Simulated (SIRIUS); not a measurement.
# LuSb in SIRIUS: convergence with k mesh

Input of the first run (k mesh 1 × 1 × 1); the others differ in this setting and in those tied to it:

File sirius.json:

```json
{
  "control": {
    "processing_unit": "cpu",
    "std_evp_solver_name": "lapack",
    "gen_evp_solver_name": "lapack",
    "verbosity": 2,
    "print_forces": true,
    "ortho_rf": true,
    "use_second_variation": true,
    "rmt_max": 3.0,
    "num_bands_to_print": 24,
    "save_wf": true
  },
  "parameters": {
    "electronic_structure_method": "full_potential_lapwlo",
    "xc_functionals": ["XC_LDA_X", "XC_LDA_C_PW"],
    "core_relativity": "dirac",
    "valence_relativity": "iora",
    "num_fv_states": 31,
    "smearing": "fermi_dirac",
    "smearing_width": 0.0018374661,
    "pw_cutoff": 20,
    "gk_cutoff": 3.51,
    "lmax_apw": 11,
    "lmax_rho": 8,
    "lmax_pot": 8,
    "num_mag_dims": 0,
    "auto_rmt": 0,
    "ngridk": [1, 1, 1],
    "shiftk": [0, 0, 0],
    "num_dft_iter": 80,
    "energy_tol": 1e-07,
    "density_tol": 1e-05,
    "use_symmetry": true
  },
  "settings": {"tol_ne": 1e-10},
  "iterative_solver": {"type": "exact"},
  "mixer": {"type": "anderson", "beta": 0.5, "max_history": 8},
  "unit_cell": {
    "lattice_vectors": [[0.0, 5.7435029065, 5.7435029065], [5.7435029065, 0.0, 5.7435029065], [5.7435029065, 5.7435029065, 0.0]],
    "atom_types": ["Lu", "Sb"],
    "atom_files": {"Lu": "Lu.json", "Sb": "Sb.json"},
    "atoms": {"Lu": [[0.0, 0.0, 0.0]], "Sb": [[0.5, 0.5, 0.5]]}
  }
}
```

The input Lu.json:

```json
{
  "name": "lutetium",
  "symbol": "Lu",
  "number": 71,
  "mass": 174.9668,
  "rmin": 1e-06,
  "rmt": 2.65,
  "nrmt": 800,
  "rinf": 19.67,
  "core": "1s2s2p3s3p3d4s4p4d",
  "valence": [
    {"basis": [{"enu": 0.08, "dme": 0, "n": 0, "auto": 0}, {"enu": 0.08, "dme": 1, "n": 0, "auto": 0}]},
    {"l": 0, "n": 1, "basis": [{"enu": 0.1777, "dme": 0, "n": 0, "auto": 0}]},
    {"l": 1, "n": 2, "basis": [{"enu": 0.18, "dme": 0, "n": 0, "auto": 0}]},
    {"l": 2, "n": 3, "basis": [{"enu": 0.18, "dme": 0, "n": 0, "auto": 0}]},
    {"l": 3, "n": 4, "basis": [{"enu": 0.0821, "dme": 0, "n": 0, "auto": 0}]},
    {"l": 4, "n": 5, "basis": [{"enu": 0.18, "dme": 0, "n": 0, "auto": 0}]}
  ],
  "lo": [
    {
      "l": 0,
      "basis": [{"enu": 0.1777, "dme": 0, "n": 0, "auto": 0}, {"enu": 0.1777, "dme": 1, "n": 0, "auto": 0}]
    },
    {
      "l": 0,
      "basis": [{"enu": -1.987, "dme": 0, "n": 5, "auto": 1}, {"enu": -1.987, "dme": 1, "n": 5, "auto": 1}]
    },
    {
      "l": 0,
      "basis": [{"enu": -1.987, "dme": 1, "n": 5, "auto": 1}, {"enu": 0.1777, "dme": 0, "n": 0, "auto": 0}]
    },
    {
      "l": 0,
      "basis": [{"enu": 0.1777, "dme": 0, "n": 0, "auto": 0}, {"enu": 2.456, "dme": 0, "n": 0, "auto": 0}]
    },
    {"l": 1, "basis": [{"enu": 0.18, "dme": 0, "n": 0, "auto": 0}, {"enu": 0.18, "dme": 1, "n": 0, "auto": 0}]},
    {
      "l": 1,
      "basis": [{"enu": -0.9141, "dme": 0, "n": 5, "auto": 1}, {"enu": -0.9141, "dme": 1, "n": 5, "auto": 1}]
    },
    {
      "l": 1,
      "basis": [{"enu": -0.9141, "dme": 1, "n": 5, "auto": 1}, {"enu": 0.18, "dme": 0, "n": 0, "auto": 0}]
    },
    {"l": 1, "basis": [{"enu": 0.18, "dme": 0, "n": 0, "auto": 0}, {"enu": 2.8001, "dme": 0, "n": 0, "auto": 0}]},
    {"l": 2, "basis": [{"enu": 0.18, "dme": 0, "n": 0, "auto": 0}, {"enu": 0.18, "dme": 1, "n": 0, "auto": 0}]},
    {"l": 2, "basis": [{"enu": 0.18, "dme": 1, "n": 0, "auto": 0}, {"enu": 0.18, "dme": 2, "n": 0, "auto": 0}]},
    {"l": 2, "basis": [{"enu": 0.18, "dme": 0, "n": 0, "auto": 0}, {"enu": 2.4014, "dme": 0, "n": 0, "auto": 0}]},
    {
      "l": 3,
      "basis": [{"enu": 0.0821, "dme": 0, "n": 0, "auto": 0}, {"enu": 0.0821, "dme": 1, "n": 0, "auto": 0}]
    },
    {
      "l": 3,
      "basis": [{"enu": 0.0821, "dme": 1, "n": 0, "auto": 0}, {"enu": 0.0821, "dme": 2, "n": 0, "auto": 0}]
    },
    {
      "l": 3,
      "basis": [{"enu": 0.0821, "dme": 0, "n": 0, "auto": 0}, {"enu": 2.5598, "dme": 0, "n": 0, "auto": 0}]
    },
    {"l": 4, "basis": [{"enu": 0.18, "dme": 0, "n": 0, "auto": 0}, {"enu": 0.18, "dme": 1, "n": 0, "auto": 0}]},
    {"l": 4, "basis": [{"enu": 0.18, "dme": 0, "n": 0, "auto": 0}, {"enu": 2.9141, "dme": 0, "n": 0, "auto": 0}]}
  ],
  "free_atom": [... radial grid and density of the free atom, the start of the SCF ...]
}
```

Contents of Sb.json:

```json
{
  "name": "antimony",
  "symbol": "Sb",
  "number": 51,
  "mass": 121.76,
  "rmin": 1e-06,
  "rmt": 2.54,
  "nrmt": 800,
  "rinf": 15.52,
  "core": "1s2s2p3s3p3d",
  "valence": [
    {"basis": [{"enu": 0.08, "dme": 0, "n": 0, "auto": 0}, {"enu": 0.08, "dme": 1, "n": 0, "auto": 0}]},
    {"l": 0, "n": 1, "basis": [{"enu": 0.082, "dme": 0, "n": 0, "auto": 0}]},
    {"l": 1, "n": 2, "basis": [{"enu": 0.18, "dme": 0, "n": 0, "auto": 0}]},
    {"l": 2, "n": 3, "basis": [{"enu": 0.18, "dme": 0, "n": 0, "auto": 0}]},
    {"l": 3, "n": 4, "basis": [{"enu": 0.18, "dme": 0, "n": 0, "auto": 0}]}
  ],
  "lo": [
    {"l": 0, "basis": [{"enu": 0.082, "dme": 0, "n": 0, "auto": 0}, {"enu": 0.082, "dme": 1, "n": 0, "auto": 0}]},
    {
      "l": 0,
      "basis": [{"enu": -5.077, "dme": 0, "n": 4, "auto": 1}, {"enu": -5.077, "dme": 1, "n": 4, "auto": 1}]
    },
    {
      "l": 0,
      "basis": [{"enu": -5.077, "dme": 1, "n": 4, "auto": 1}, {"enu": 0.082, "dme": 0, "n": 0, "auto": 0}]
    },
    {"l": 0, "basis": [{"enu": 0.082, "dme": 0, "n": 0, "auto": 0}, {"enu": 2.562, "dme": 0, "n": 0, "auto": 0}]},
    {"l": 1, "basis": [{"enu": 0.18, "dme": 0, "n": 0, "auto": 0}, {"enu": 0.18, "dme": 1, "n": 0, "auto": 0}]},
    {
      "l": 1,
      "basis": [{"enu": -3.365, "dme": 0, "n": 4, "auto": 1}, {"enu": -3.365, "dme": 1, "n": 4, "auto": 1}]
    },
    {"l": 1, "basis": [{"enu": -3.365, "dme": 1, "n": 4, "auto": 1}, {"enu": 0.18, "dme": 0, "n": 0, "auto": 0}]},
    {"l": 1, "basis": [{"enu": 0.18, "dme": 0, "n": 0, "auto": 0}, {"enu": 3.032, "dme": 0, "n": 0, "auto": 0}]},
    {"l": 2, "basis": [{"enu": 0.18, "dme": 0, "n": 0, "auto": 0}, {"enu": 0.18, "dme": 1, "n": 0, "auto": 0}]},
    {
      "l": 2,
      "basis": [{"enu": -0.8718, "dme": 0, "n": 4, "auto": 1}, {"enu": -0.8718, "dme": 1, "n": 4, "auto": 1}]
    },
    {
      "l": 2,
      "basis": [{"enu": -0.8718, "dme": 1, "n": 4, "auto": 1}, {"enu": 0.18, "dme": 0, "n": 0, "auto": 0}]
    },
    {"l": 2, "basis": [{"enu": 0.18, "dme": 0, "n": 0, "auto": 0}, {"enu": 3.404, "dme": 0, "n": 0, "auto": 0}]},
    {"l": 3, "basis": [{"enu": 0.18, "dme": 0, "n": 0, "auto": 0}, {"enu": 0.18, "dme": 1, "n": 0, "auto": 0}]},
    {"l": 3, "basis": [{"enu": 0.18, "dme": 0, "n": 0, "auto": 0}, {"enu": 2.877, "dme": 0, "n": 0, "auto": 0}]}
  ],
  "free_atom": [... radial grid and density of the free atom, the start of the SCF ...]
}
```

Contents of sirius_start.json:

```json
{
  "control": {
    "processing_unit": "cpu",
    "std_evp_solver_name": "lapack",
    "gen_evp_solver_name": "lapack",
    "verbosity": 1,
    "print_forces": false,
    "ortho_rf": true,
    "use_second_variation": true,
    "rmt_max": 3.0,
    "num_bands_to_print": 24,
    "save_wf": false
  },
  "parameters": {
    "electronic_structure_method": "full_potential_lapwlo",
    "xc_functionals": ["XC_LDA_X", "XC_LDA_C_PW"],
    "core_relativity": "dirac",
    "valence_relativity": "iora",
    "num_fv_states": 31,
    "smearing": "fermi_dirac",
    "smearing_width": 0.0055123983,
    "pw_cutoff": 20,
    "gk_cutoff": 2.81,
    "lmax_apw": 11,
    "lmax_rho": 8,
    "lmax_pot": 8,
    "num_mag_dims": 0,
    "auto_rmt": 0,
    "ngridk": [1, 1, 1],
    "shiftk": [0, 0, 0],
    "num_dft_iter": 30,
    "energy_tol": 0.01,
    "density_tol": 0.05,
    "use_symmetry": true
  },
  "settings": {"tol_ne": 1e-10},
  "iterative_solver": {"type": "exact"},
  "mixer": {"type": "anderson", "beta": 0.5, "max_history": 8},
  "unit_cell": {
    "lattice_vectors": [[0.0, 5.7435029065, 5.7435029065], [5.7435029065, 0.0, 5.7435029065], [5.7435029065, 5.7435029065, 0.0]],
    "atom_types": ["Lu", "Sb"],
    "atom_files": {"Lu": "Lu.json", "Sb": "Sb.json"},
    "atoms": {"Lu": [[0.0, 0.0, 0.0]], "Sb": [[0.5, 0.5, 0.5]]}
  }
}
```

Potentials or basis: all-electron FP-LAPW, apw+lo standard.

Run with:

```sh
$ OMP_NUM_THREADS=1 sirius.scf --input=sirius_start.json --output=start.json
$ OMP_NUM_THREADS=1 sirius.scf --input=sirius.json --output=output.json --task=1
```

The cell is a database's computed one.

Hardware: 1 thread of Arm Neoverse V1, on a shared host.

```tsv
k mesh	energy less the tightest run, at zero smearing (meV/atom)	gap on the mesh (eV)	SCF cycles	CPU time (s)	peak memory (GiB)
1 × 1 × 1	8209.74	0.084	12	100	0.42
2 × 2 × 2	548.93	0.000	12	110	0.43
4 × 4 × 4	23.83	0.000	8	70	0.45
5 × 5 × 5	11.33	0.000	9	77	0.46
6 × 6 × 6	5.89	0.000	9	85	0.49
8 × 8 × 8	1.60	0.000	8	97	0.54
10 × 10 × 10	0.00	0.000	7	110	0.61
```

Against the tightest run, the gap on the mesh stays within 0.01 eV from 2 × 2 × 2 on. Not settled before the last step: the energy (to 1 meV/atom). Meshes of other sizes hit other points, so gaps and Fermi surfaces needn't settle smoothly. The tightest run that finished is the yardstick and may itself not be fully converged.

Spin-orbit coupling is left out, which matters for the levels of Lu, Sb.
